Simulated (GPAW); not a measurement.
Crystal: Li2Se.

```
Se Li
1.0
     0.00000    3.00250    3.00250
     3.00250    0.00000    3.00250
     3.00250    3.00250    0.00000
Se Li
1 2
Direct
  0.00000 0.00000 0.00000
  0.75000 0.75000 0.75000
  0.25000 0.25000 0.25000
```

```yaml
Program: GPAW 26.7.0
Task: relaxation of cell and atoms
Functional: PBEsol
Dispersion: D3
Potentials_or_basis: PAW data sets generated in the run's folder for this functional
Cutoff: 800 eV
Basis: pw
k_mesh: 8 × 8 × 8
Occupations: fermi-dirac, width 0.05 eV
Spin: no spin polarisation
```

At the start: pressure -2.5 GPa; volume 18.05 Å³/atom.

Task: How do energy, volume and symmetry change on relaxing?

Result: Over 4 steps the energy falls by 10.4 meV/atom and the volume is 16.78 Å³/atom (-7.0 %); space group Fm-3m (No. 225, to 0.05 Å).

Step by step:
```
step  energy change (eV)  largest force (eV/Å)  pressure (GPa)  volume (Å³)
   1              0.0000                0.0000           -2.47        54.14
   2             -0.0032                0.0000           -2.35        53.92
   3             -0.0311                0.0000            0.23        50.02
   4             -0.0313                0.0000           -0.02        50.33
```

Final structure:
```cif
data_structure
_symmetry_space_group_name_H-M 'P 1'
_symmetry_Int_Tables_number 1
_cell_length_a 4.1442
_cell_length_b 4.1442
_cell_length_c 4.1442
_cell_angle_alpha 60.000
_cell_angle_beta 60.000
_cell_angle_gamma 60.000
_cell_volume 50.33
loop_
_atom_site_label
_atom_site_type_symbol
_atom_site_fract_x
_atom_site_fract_y
_atom_site_fract_z
_atom_site_occupancy
Se1 Se 0.00000 0.00000 0.00000 1
Li1 Li 0.75000 0.75000 0.75000 1
Li2 Li 0.25000 0.25000 0.25000 1
```

Caveat: the real-space grid changes only in steps as the cell moves.

The PBEsol+D3 cell relaxation behind this (3 atoms in its input) took 69 s of wall time on one thread of Arm Neoverse V1. The host was shared, so the time is rough.
